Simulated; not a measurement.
# Sr₂NCl (R-3m): volume and gaps against pressure

```
Sr N Cl
1.0
     1.94419    1.12248    7.03413
    -1.94419    1.12248    7.03413
     0.00000   -2.24495    7.03413
Sr N Cl
2 1 1
Direct
  0.23019 0.23019 0.23019
  0.76981 0.76981 0.76981
  0.50000 0.50000 0.50000
  0.00000 0.00000 0.00000
```

This is the zero-pressure cell under r²SCAN. Cell and atoms are relaxed by PAW (default files of the program, cutoff 500 eV, stress met within about 0.05 GPa) at each pressure, in this structure whether or not another phase would take over; P is the pressure reached, less that of this cell (which was relaxed on a denser, smeared mesh). Levels come from r²SCAN, PAW on the program's default frozen-core files (fitted under PBE), scalar-relativistic; k mesh 8×8×8, fixed occupations, cutoff 500 eV. Conduction levels are in eV over the valence top (at F), at fixed fractional wave vectors.

```csv
P (GPa),V/V₀,c/a,F (oblique),L (oblique),T ∥ z
-2.01,1.0426,5.4434,2.301,3.027,3.451
0.00,1.0000,5.4270,2.209,3.036,3.478
2.00,?,?,?,?,?
4.00,0.9372,5.4120,2.052,3.041,3.522
7.00,0.9013,5.4097,1.951,3.037,3.549
10.00,0.8716,5.4122,1.860,3.029,3.572
15.00,0.8310,5.4243,1.725,3.007,3.606
```

Problem. Fit the third-order Birch-Murnaghan equation to the rows shown.

Solution. With f = [(V₀/V)^(2/3) − 1]/2, the normalised pressure F = P/[3f(1 + 2f)^(5/2)] is 52.4 GPa at f = -0.0137, 54.1 GPa at f = 0.0221, 54.7 GPa at f = 0.0359, 55.2 GPa at f = 0.0480, 55.9 GPa at f = 0.0657. The line F = B₀[1 + (3/2)(B′ − 4)f] gives B₀ = 53.0 GPa and B′ = 4.6.

Problem. What are the volume deformation potentials and pressure coefficients of these levels at zero pressure?

Solution. 

```
      level  dE/dlnV (eV)  dE/dP = −(dE/dlnV)/B₀ (meV/GPa)  mean slope up to 4.0 GPa (meV/GPa)
F (oblique)          2.29                            -43.2                               -39.2
L (oblique)         -0.16                              3.1                                 1.2
      T ∥ z         -0.67                             12.6                                10.9
```

dE/dlnV is the slope of a cubic fit in ln V at V₀. The last column is read from two rows and shows how the slope bends with pressure. A level that another band crosses inside the range is left out of the tables.

Problem. What belongs in the row at 2.00 GPa?

Solution. The fits give V/V₀ = 0.9658 and F (oblique) = 2.127 eV. Computed: V/V₀ = 0.9658, c/a = 5.4170, F (oblique) = 2.127, L (oblique) = 3.040, T ∥ z = 3.500.

Caveats: no other phase was computed; many crystals of this kind change structure within this range, and rows or crossings beyond such a change describe a metastable lattice; frozen-core PAW files fitted under PBE, their cores solved anew for the functional of the run; no spin-orbit coupling on heavy atoms; semilocal gaps are low, and the spacing of valleys can be off by tenths of an eV; levels are read at fixed fractional k, so an edge that moves off these points is missed.

Timing: 14 timed runs behind this (inputs of 4 atoms) took 8.4 to 64 s of wall time each (median 25 s), on one thread of Intel Xeon 6975P-C (Granite Rapids). Launch command: `dft run input.yaml --threads 1 --pin off --max-ram 3072MiB --backend cpu --events-out ev --progress --plain --runs-dir out`. The hosts were shared, so the times are rough. The program was a development build.
